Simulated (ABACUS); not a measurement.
Crystal: CaF2 (Fluorite).

```
Ca F
1.0
     0.00000    2.73100    2.73100
     2.73100    0.00000    2.73100
     2.73100    2.73100    0.00000
Ca F
1 2
Direct
  0.00000 0.00000 0.00000
  0.75000 0.75000 0.75000
  0.25000 0.25000 0.25000
```

A run of ABACUS 3.10.1 on this cell left the log below. Logs are shortened: lines on timing, memory, paths and dates and some standing lists are left out, and cuts for length are marked.

```text
ABACUS v3.10.1

               Atomic-orbital Based Ab-initio Computation at UStc

 ------------------------------------------------------------------------------------

 READING GENERAL INFORMATION
                           global_out_dir = OUT.CaF2/
                           global_in_card = INPUT
                               pseudo_dir = ./
                              orbital_dir =
                                    DSIZE = 4
                                    GSIZE = 1

 READING UNITCELL INFORMATION
                                    ntype = 2
                  lattice constant (Bohr) = 1.88973
              lattice constant (Angstrom) = 1

 READING ATOM TYPE 1
                               atom label = Ca
                      L=0, number of zeta = 1
                      L=1, number of zeta = 1
                      L=2, number of zeta = 1
             number of atom for this type = 1

 READING ATOM TYPE 2
                               atom label = F
                      L=0, number of zeta = 1
                      L=1, number of zeta = 1
                      L=2, number of zeta = 1
             number of atom for this type = 2

                        TOTAL ATOM NUMBER = 3
DIRECT COORDINATES
    atom                   x                   y                   z     mag                  vx                  vy                  vz
taud_Ca1            0.0000000000        0.0000000000        0.0000000000  0.0000        0.0000000000        0.0000000000        0.0000000000
taud_F1            0.7500000000        0.7500000000        0.7500000000  0.0000        0.0000000000        0.0000000000        0.0000000000
taud_F2            0.2500000000        0.2500000000        0.2500000000  0.0000        0.0000000000        0.0000000000        0.0000000000
[... 4 lines left out ...]
 Lattice vectors: (Cartesian coordinate: in unit of a_0)
                   +0              +2.731              +2.731
               +2.731                  +0              +2.731
               +2.731              +2.731                  +0
 Reciprocal vectors: (Cartesian coordinate: in unit of 2 pi/a_0)
            -0.183083           +0.183083           +0.183083
            +0.183083           -0.183083           +0.183083
            +0.183083           +0.183083           -0.183083
 The esolver type has been set to : ksdft_pw

                PAO radial cut off (Bohr) = 10

 Read in pseudopotential file is ca_lda_v1.uspp.F.UPF
                     pseudopotential type = US
          exchange-correlation functional = PZ
[... 172 lines left out ...]
        1            163           1459
 --------------- sum -------------------
        1            163           1459

 SETUP NONLOCAL PSEUDOPOTENTIALS IN PLANE WAVE BASIS
 Ca non-local projectors:
 projector 1 L=0
 projector 2 L=0
 projector 3 L=1
 projector 4 L=1
 projector 5 L=2
 projector 6 L=2
 F non-local projectors:
 projector 1 L=0
 projector 2 L=0
 projector 3 L=1
 projector 4 L=1
      TOTAL NUMBER OF NONLOCAL PROJECTORS = 34

 Init Non-Local PseudoPotential table :
 Init Non-Local-Pseudopotential done.

                                     npwx = 1211

 Make real space PAO into reciprocal space.
       max mesh points in Pseudopotential = 667
     dq(describe PAO in reciprocal space) = 0.01
                                    max q = 1272

 number of pseudo atomic orbitals for Ca is 4
WARNING: norm of atomic wavefunction # 3 of atomic type Ca is 0.998817, renormalized
WARNING: norm of atomic wavefunction # 4 of atomic type Ca is 0.999436, renormalized

 number of pseudo atomic orbitals for F is 2

 -------------------------------------------
 STEP OF RELAXATION : 1
 -------------------------------------------
                                 init_chg = atomic

 PW ALGORITHM --------------- ION=   1  ELEC=   1--------------------------------

 Density error is 0.293454336987
                          Error Threshold = 0.01
----------------------------------------------------------
     Energy           Rydberg                 eV
----------------------------------------------------------
 E_KohnSham     -172.4731537213      -2346.6176426400
 E_Harris       -167.9136558861      -2284.5824920628
 E_Fermi        0.1650800012         2.2460286419
----------------------------------------------------------
[... 1702 lines left out ...]
 Lattice vectors: (Cartesian coordinate: in unit of a_0)
            -0.000000           +2.592108           +2.592108
            +2.592108           +0.000000           +2.592108
            +2.592108           +2.592108           -0.000000
 Reciprocal vectors: (Cartesian coordinate: in unit of 2 pi/a_0)
            -0.192893           +0.192893           +0.192893
            +0.192893           -0.192893           +0.192893
            +0.192893           +0.192893           -0.192893

 -------------------------------------------
[... 7 further ionic steps ...]
 STEP OF RELAXATION : 19
 -------------------------------------------

[... set-up of the moved cell ...]

 PW ALGORITHM --------------- ION=  19  ELEC=   1--------------------------------
 Notice: Threshold on eigenvalues was too large.
 hsover_error=0.240000 > DRHO=0.000000
 Origin diag ethr = 0.010000
 New diag ethr = 0.000000
[... 1705 lines left out ...]
 Largest gradient in stress is 0.343274 kbar.
 Threshold is 0.500000 kbar.

 Relaxation is converged!

 --------------------------------------------
 !FINAL_ETOT_IS -2348.1808149757353021 eV
 --------------------------------------------
```

Problem. Write the input and the command behind it.

Solution. Relaxation of cell and atoms with LDA, no spin polarisation. The files as run (others can give the same):

INPUT
```
INPUT_PARAMETERS
suffix              CaF2
calculation         cell-relax
basis_type          pw
pseudo_dir          ./
symmetry            1
dft_functional      pz
ecutwfc             40
pseudo_rcut         10
nspin               1
nbands              16
ks_solver           dav
smearing_method     fd
smearing_sigma      0.00367493
scf_thr             1e-08
scf_nmax            100
mixing_type         broyden
mixing_beta         0.7
cal_force           1
cal_stress          1
ecutrho             320
relax_nmax          60
force_thr_ev        0.02
relax_method        cg
out_stru            1
stress_thr          0.5
press1              100
press2              100
press3              100
kpar                4
```

STRU
```
ATOMIC_SPECIES
Ca 40.0780 ca_lda_v1.uspp.F.UPF
F 18.9984 f_lda_v1.4.uspp.F.UPF

LATTICE_CONSTANT
1.8897261246

LATTICE_VECTORS
0.0000000000 2.7310000000 2.7310000000
2.7310000000 0.0000000000 2.7310000000
2.7310000000 2.7310000000 0.0000000000

ATOMIC_POSITIONS
Direct

Ca
0.0
1
0.0000000000 0.0000000000 0.0000000000 1 1 1

F
0.0
2
0.7500000000 0.7500000000 0.7500000000 1 1 1
0.2500000000 0.2500000000 0.2500000000 1 1 1
```

KPT
```
K_POINTS
0
Gamma
6 6 6 0 0 0
```

Potentials or basis: GBRV ultrasoft 1.5 LDA, plane waves.
Run with:
```bash
$ OMP_NUM_THREADS=1 mpirun -np 4 abacus > log
```

Time and hardware: the LDA cell relaxation behind this (3 atoms in its input) took 3.4 min on 4 MPI ranks of Intel Xeon Platinum 8488C (Sapphire Rapids). The host was shared with other jobs, which can slow a run.
